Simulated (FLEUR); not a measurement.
# NbRu (P4/mmm) in FLEUR: notebook, part 2 of 2

FLEUR MaX-R8.1 (later development tree). The steps go on from the part before.

### 3 Equation of state, SCAN, 14.30 Å³/atom (volume scaled by 0.94)

Changes to inp.xml since step 2:

```diff
@@ -6,3 +6,3 @@
    <calculationSetup>
-      <cutoffs Kmax="4.14" Gmax="12.8" GmaxXC="12.8" numbands="0"/>
+      <cutoffs Kmax="4.26" Gmax="13.2" GmaxXC="13.2" numbands="0"/>
       <scfLoop itmax="80" minDistance="0.0001" maxIterBroyd="30" imix="Anderson" alpha="0.05" precondParam="0.0" spinf="2.0" sdNocoIR="T"/>
@@ -27,3 +27,3 @@
       <xi:include xmlns:xi="http://www.w3.org/2001/XInclude" href="sym.xml"> </xi:include>
-      <bulkLattice scale="1.0">
+      <bulkLattice scale="0.9795861087">
          <bravaisMatrix>
@@ -37,3 +37,3 @@
       <species name="Ruthenium (Ru)" element="Ru" atomicNumber="44">
-         <mtSphere radius="2.37" gridPoints="783" logIncrement="0.016"/>
+         <mtSphere radius="2.3" gridPoints="783" logIncrement="0.016"/>
          <atomicCutoffs lmax="9" lnonsphr="9"/>
@@ -54,3 +54,3 @@
       <species name="Niobium (Nb)" element="Nb" atomicNumber="41">
-         <mtSphere radius="2.37" gridPoints="783" logIncrement="0.016"/>
+         <mtSphere radius="2.3" gridPoints="783" logIncrement="0.016"/>
          <atomicCutoffs lmax="9" lnonsphr="9"/>
```

Potentials or basis: all-electron, FLAPW.

Started as:

```console
inpgen -f crystal.txt -profile fastHighL
# inp.xml edited to the form shown
fleur_MPI
```

It took 73 s on 1 thread of Arm Neoverse V1, shared host; peak memory 0.08 GiB.

Results (log left out):

- Free energy: -227306.6268 eV
- Band gap on the k mesh: none (metal or under the smearing width)
- Valence electrons inside the program's atomic spheres: Ru 14.23; Nb 10.47 (radii Ru 2.3, Nb 2.3 bohr)

Caveat: the meta-GGA is that of a development version, with a GGA for the radial functions and cores and without core tails.

### 4 Equation of state, SCAN, 14.60 Å³/atom (volume scaled by 0.96)

Changes to inp.xml since step 3:

```diff
@@ -27,3 +27,3 @@
       <xi:include xmlns:xi="http://www.w3.org/2001/XInclude" href="sym.xml"> </xi:include>
-      <bulkLattice scale="0.9795861087">
+      <bulkLattice scale="0.9864848297">
          <bravaisMatrix>
```

Started as:

```console
inpgen -f crystal.txt -profile fastHighL
# inp.xml edited to the form shown
fleur_MPI
```

Wall time 72 s (1 thread of Arm Neoverse V1, shared host); peak memory 0.09 GiB.

Results (log left out):

| Quantity | Value |
| --- | --- |
| Free energy | -227306.7198 eV |
| Band gap on the k mesh | none (metal or under the smearing width) |
| Valence electrons inside the program's atomic spheres | Ru 14.20; Nb 10.43 (radii Ru 2.3, Nb 2.3 bohr) |

Caveat: the meta-GGA is that of a development version, with a GGA for the radial functions and cores and without core tails.

### 5 Equation of state, SCAN, 15.21 Å³/atom

Changes to inp.xml since step 4:

```diff
@@ -27,3 +27,3 @@
       <xi:include xmlns:xi="http://www.w3.org/2001/XInclude" href="sym.xml"> </xi:include>
-      <bulkLattice scale="0.9864848297">
+      <bulkLattice scale="1.0000000000">
          <bravaisMatrix>
```

Started as:

```console
inpgen -f crystal.txt -profile fastHighL
# inp.xml edited to the form shown
fleur_MPI
```

Run time: 78 s. Hardware: 1 thread of Arm Neoverse V1, shared host; peak memory 0.09 GiB.

The run converged. Its results:

```yaml
Free_energy: -227306.8279 eV
Band_gap_on_the_k_mesh: none (metal or under the smearing width)
Valence_electrons_inside_the_program's_atomic_spheres: Ru 14.13; Nb 10.36 (radii Ru 2.3, Nb 2.3 bohr)
```

Caveat: the meta-GGA is that of a development version, with a GGA for the radial functions and cores and without core tails.

### 6 Equation of state, SCAN, 15.82 Å³/atom (volume scaled by 1.04)

Changes to inp.xml since step 5:

```diff
@@ -27,3 +27,3 @@
       <xi:include xmlns:xi="http://www.w3.org/2001/XInclude" href="sym.xml"> </xi:include>
-      <bulkLattice scale="1.0000000000">
+      <bulkLattice scale="1.0131594038">
          <bravaisMatrix>
```

Potentials or basis: all-electron, FLAPW.

Started as:

```console
inpgen -f crystal.txt -profile fastHighL
# inp.xml edited to the form shown
fleur_MPI
```

Run time: 78 s. Hardware: 1 thread of Arm Neoverse V1, shared host; peak memory 0.09 GiB.

The run converged. Its results:

| Item | Value |
| --- | --- |
| Free energy | -227306.8481 eV |
| Band gap on the k mesh | none (metal or under the smearing width) |
| Valence electrons inside the program's atomic spheres | Ru 14.07; Nb 10.30 (radii Ru 2.3, Nb 2.3 bohr) |

Caveat: the meta-GGA is that of a development version, with a GGA for the radial functions and cores and without core tails.

### 7 Equation of state, SCAN, 16.12 Å³/atom (volume scaled by 1.06)

Changes to inp.xml since step 6:

```diff
@@ -27,3 +27,3 @@
       <xi:include xmlns:xi="http://www.w3.org/2001/XInclude" href="sym.xml"> </xi:include>
-      <bulkLattice scale="1.0131594038">
+      <bulkLattice scale="1.0196128224">
          <bravaisMatrix>
```

Started as:

```console
inpgen -f crystal.txt -profile fastHighL
# inp.xml edited to the form shown
fleur_MPI
```

Run time: 80 s. Hardware: 1 thread of Arm Neoverse V1, shared host; peak memory 0.09 GiB.

Results (log left out):

* Free energy: -227306.8304 eV
* Band gap on the k mesh: none (metal or under the smearing width)
* Valence electrons inside the program's atomic spheres: Ru 14.04; Nb 10.27 (radii Ru 2.3, Nb 2.3 bohr)

Caveat: the meta-GGA is that of a development version, with a GGA for the radial functions and cores and without core tails.

### 8 Equation of state, SCAN

Potentials or basis: all-electron, FLAPW.

No new run: the results of the series are fitted here.

Results:

```yaml
Equilibrium_volume: 15.67 Å³/atom
Bulk_modulus_at_fixed_shape_and_positions: 255 GPa
```

Energy against volume, from the lowest point:
| volume (Å³/atom) | energy (meV/atom) |
| --- | --- |
| 14.297 | 110.65 |
| 14.602 | 64.19 |
| 15.210 | 10.14 |
| 15.818 | 0.00 |
| 16.123 | 8.84 |

Caveat: the meta-GGA is that of a development version, with a GGA for the radial functions and cores and without core tails; the cell was scaled at fixed shape and fractional positions, which overstates the stiffness of a crystal with free parameters, most of all of layers and chains.
